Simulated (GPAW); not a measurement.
TiPd3 in GPAW: the effect of target pressure

TiPd3:

```
Pd Ti
1.0
     3.82000    0.00000    0.00000
     0.00000    3.82000    0.00000
     0.00000    0.00000    3.82000
Pd Ti
3 1
Direct
  0.50000 0.50000 0.00000
  0.50000 0.00000 0.50000
  0.00000 0.50000 0.50000
  0.00000 0.00000 0.00000
```

Alike in all runs:

```yaml
Program: GPAW 26.7.0
Task: relaxation of cell and atoms
Functional: PBEsol
Potentials_or_basis: PAW data sets generated in the run's folder for this functional
Cutoff: 600 eV
Basis: pw
k_mesh: 6 × 6 × 6
Occupations: fermi-dirac, width 0.05 eV
Spin: no spin polarisation
```

Each run relaxes the cell or the atoms first.

```csv
target pressure,target pressure,relaxed volume (Å³/atom)
0 GPa,-,14.48
2 GPa,2 GPa,14.33
5 GPa,5 GPa,14.15
10 GPa,10 GPa,13.87
20 GPa,20 GPa,13.38
30 GPa,30 GPa,?
```

**Question.** What does the run with target pressure 30 GPa give?

**Answer.** Relaxed volume 12.98 Å³/atom.

Worked out: In Murnaghan's law V^(-B') rises as a straight line in P. The other rows fit best with B' = 4.5, V0 = 14.47 Å³/atom and B0 = 213 GPa, which gives 12.97 Å³/atom at 30 GPa, against the run's 12.98.

Caveats: the real-space grid changes only in steps as the cell moves.

Timing: 6 timed runs behind this (PBEsol cell relaxation; inputs of 4 atoms) took 2.4 to 3.5 min of wall time each (median 3 min), on one thread of Arm Neoverse V1. The hosts were shared with other jobs, which can slow a run.
